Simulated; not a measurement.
FeSi$_{2}$: experiment and calculation

**The experiment to reproduce.**

A printed reference work, monograph reports, for a bulk crystal of FeSi2: lattice constant a 2.69 Å; lattice constant c 5.14 Å.

The results are compared with them further down.

Level of theory: DFT PBEsol, scalar-relativistic, plane waves, PAW.

Cutoff 420 eV; k points 16×16×8 on the computed 3-atom cell (Γ-centred); Gaussian smearing, width 0.10 eV; no spin polarisation.

Relaxed structure, symmetry kept:

```
Fe Si
1.0
     2.67628    0.00000    0.00000
     0.00000    2.67628    0.00000
     0.00000    0.00000    5.10636
Fe Si
1 2
Direct
  0.00000 0.00000 0.00000
  0.50000 0.50000 0.27193
  0.50000 0.50000 0.72807
```

- Space group: P4/mmm (No. 123)
- Volume per atom: 12.19 Å³
- Formation energy from the elements' standard states (uncorrected): -0.510 eV/atom
- Kohn–Sham band gap: none (metal)
- Density of states at the Fermi level: 0.66 states/eV per cell
- Löwdin character within 0.5 eV of the Fermi level: Fe 3d 71 %, Si 3p 23 %, unprojected 4 %
- Bulk modulus: 196 GPa
- Its pressure derivative: 4.5
- Bader charges (e): Fe (1 in the cell) -0.58, Si (2 in the cell) 0.29

A ferromagnetic start lost its moments in a first run, so spin was left out; other magnetic orders weren't tried.

Measured lattice constant a of FeSi2: 2.69 Å (a printed reference work, monograph). This calculation gives 2.676 Å (-0.5 %). The measured value has few digits, which limits the comparison. Measured lattice constant c of FeSi2: 5.14 Å (a printed reference work, monograph). This calculation gives 5.106 Å (-0.7 %). The calculation is for 0 K without zero-point motion.

Run times: 11 of the runs behind this needed 0.85 s to 1.8 min of wall time each (median 74 s), on 1 to 4 threads of Intel Xeon at 2.5 GHz (Skylake/Cascade Lake), where recorded. For example: PBEsol fixed-volume relaxation (7 runs), 67 to 86 s each on one thread; PBEsol cell relaxation, 88 s on one thread; PBEsol single point, 1.8 min on one thread. The times give a sense of scale, and aren't a controlled comparison. Some hosts were shared, so the times are rough. The program was a development build.
